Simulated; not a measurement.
PtSe2 (Sudovikovite): the effect of functional

The system is PtSe2 (Sudovikovite).

```
Pt Se
1.0
     3.72400    0.00000    0.00000
    -1.86200    3.22508    0.00000
     0.00000    0.00000    5.06200
Pt Se
1 2
Direct
  0.00000 0.00000 0.00000
  0.66667 0.33333 0.75000
  0.33333 0.66667 0.25000
```

Alike in all runs:

- Program: an electronic-structure code
- Task: band structure
- Potentials or basis: all-electron LAPW, scalar-relativistic
- Basis error allowed: 0.002 eV/atom
- k mesh: 8 × 8 × 5
- Occupations: fermi-dirac, width 0.05 eV
- Spin: no spin polarisation

Question: One run gave: pressure -0.4 GPa; largest force 0.20 eV/Å. Which functional did it use?
A. PBE
B. LDA
C. r2SCAN
D. PBEsol

Answer: B.

| functional | cutoff | pressure (GPa) | largest force (eV/Å) |
| --- | --- | --- | --- |
| PBEsol | 292 eV (chosen from the basis error) | 2.1 | 0.34 |
| LDA | 293 eV (chosen from the basis error) | -0.4 | 0.20 |
| r2SCAN | 292 eV (chosen from the basis error) | 4.9 | 0.37 |
| PBE | 292 eV (chosen from the basis error) | 7.3 | 0.59 |

Wall time of the runs with 3 atoms in the input: PBEsol band structure, 24 s; LDA band structure, 27 s; PBE band structure, 28 s; r2SCAN band structure, 32 s. They ran on 2 threads of Arm Neoverse V2. The times give a sense of scale, and aren't a controlled comparison. The hosts were shared, so the times are rough. The program was a development build.
